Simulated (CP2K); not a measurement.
A run of CP2K 2026.2 is set up as follows.

Contents of cuf2_bands.inp:

```
&GLOBAL
  PROJECT cuf2_bands
  RUN_TYPE ENERGY_FORCE
  PRINT_LEVEL LOW
&END GLOBAL
&FORCE_EVAL
  METHOD QS
  STRESS_TENSOR ANALYTICAL
  &DFT
    BASIS_SET_FILE_NAME BASIS_MOLOPT_UZH
    POTENTIAL_FILE_NAME GTH_POTENTIALS
    &MGRID
      CUTOFF 750
      REL_CUTOFF 60
      NGRIDS 5
    &END MGRID
    &QS
      METHOD GPW
      EPS_DEFAULT 1.0E-10
    &END QS
    &KPOINTS
      SCHEME MONKHORST-PACK 10 10 10
      GAMMA_CENTERED T
      SYMMETRY T
      SYMMETRY_BACKEND SPGLIB
    &END KPOINTS
    &SCF
      SCF_GUESS ATOMIC
      EPS_SCF 1.0E-6
      MAX_SCF 100
      ADDED_MOS 15
      CHOLESKY OFF
      EPS_EIGVAL 1.0E-7
      &DIAGONALIZATION ON
        ALGORITHM STANDARD
      &END DIAGONALIZATION
      &MIXING ON
        METHOD BROYDEN_MIXING
        ALPHA 0.4
        BETA 1.5
        NBUFFER 8
      &END MIXING
      &SMEAR ON
        METHOD FERMI_DIRAC
        ELECTRONIC_TEMPERATURE 116.05
      &END SMEAR
    &END SCF
    &XC
      &XC_FUNCTIONAL
        &LDA_X
        &END LDA_X
        &LDA_C_PW
        &END LDA_C_PW
      &END XC_FUNCTIONAL
    &END XC
    &PRINT
      &KPOINTS ON
      &END KPOINTS
      &MULLIKEN ON
      &END MULLIKEN
      &MO ON
        ENERGIES T
        OCCUPATION_NUMBERS T
        &EACH
          QS_SCF 0
        &END EACH
        ADD_LAST NUMERIC
      &END MO
      &LOWDIN ON
      &END LOWDIN
      &HIRSHFELD ON
        SHAPE_FUNCTION DENSITY
      &END HIRSHFELD
      &BAND_STRUCTURE
        FILE_NAME bands.bs
        ADDED_MOS 2
        &KPOINT_SET
          UNITS B_VECTOR
          NPOINTS 6
          SPECIAL_POINT GAMMA 0.00000000 0.00000000 0.00000000
          SPECIAL_POINT X -0.50000000 0.50000000 0.00000000
          SPECIAL_POINT Y -0.50000000 0.50000000 -0.04891893
          SPECIAL_POINT S -0.27445947 0.27445947 -0.27445947
          SPECIAL_POINT GAMMA 0.00000000 0.00000000 0.00000000
          SPECIAL_POINT Z 0.50000000 0.50000000 -0.50000000
          SPECIAL_POINT S1 0.27445947 0.72554053 -0.72554053
          SPECIAL_POINT N 0.00000000 0.50000000 -0.50000000
          SPECIAL_POINT P -0.25000000 0.75000000 -0.25000000
          SPECIAL_POINT Y1 0.04891893 0.95108107 -0.50000000
          SPECIAL_POINT Z 0.50000000 0.50000000 -0.50000000
        &END KPOINT_SET
        &KPOINT_SET
          UNITS B_VECTOR
          NPOINTS 6
          SPECIAL_POINT X -0.50000000 0.50000000 0.00000000
          SPECIAL_POINT P -0.25000000 0.75000000 -0.25000000
        &END KPOINT_SET
      &END BAND_STRUCTURE
    &END PRINT
  &END DFT
  &SUBSYS
    &CELL
      A 6.5246575399 0.0000000000 0.0000000000
      B 4.3891001067 4.8277278576 0.0000000000
      C -5.4568788233 -2.4138639288 2.6394867786
      PERIODIC XYZ
    &END CELL
    &COORD
      SCALED
      Cu  0.0000000000 0.0000000000 0.0000000000
      F   0.0000000000 0.5000000000 0.5000000000
      F   0.5000000000 0.0000000000 0.5000000000
    &END COORD
    &KIND Cu
      BASIS_SET TZVP-MOLOPT-PBE-GTH-q11
      POTENTIAL GTH-PADE-q11
    &END KIND
    &KIND F
      BASIS_SET TZVP-MOLOPT-PBE-GTH-q7
      POTENTIAL GTH-PADE-q7
    &END KIND
    &PRINT
      &ATOMIC_COORDINATES ON
      &END ATOMIC_COORDINATES
      &CELL ON
      &END CELL
    &END PRINT
  &END SUBSYS
  &PRINT
    &FORCES ON
    &END FORCES
    &STRESS_TENSOR ON
    &END STRESS_TENSOR
  &END PRINT
&END FORCE_EVAL
```

Potentials or basis: GTH_POTENTIALS Cu GTH-PADE-q11, F GTH-PADE-q7; TZVP-MOLOPT-PBE-GTH basis.

Launch:

```bash
$ OMP_NUM_THREADS=1 cp2k.psmp -i cuf2_bands.inp -o cuf2_bands.out
```

What does it give for the band gap on the k mesh?

None (metal or under the smearing width).

What does it give for the Mulliken charges?

Cu +0.71; F -0.35 e.

Stress tensor (GPa, compression positive):
```
-0.65  1.26  0.00
 1.26 -2.93  0.00
 0.00  0.00 -3.49
```

Caveat: the basis of atomic orbitals isn't converged, which shifts pressures, moduli and gaps; an odd number of electrons without spin polarisation forces a metal; a magnetic or distorted state may lie lower; the run has no spin polarisation; semilocal functionals often make such compounds metallic where correlation or magnetic order opens a gap, which also shifts bond lengths. With open d or f shells a metallic result of LDA can be an artefact of self-interaction; +U or a hybrid may open a gap.

Run time: the LDA band structure behind this (3 atoms in its input) took 90 s on one thread of Arm Neoverse V2. The host was shared, so the time is rough.
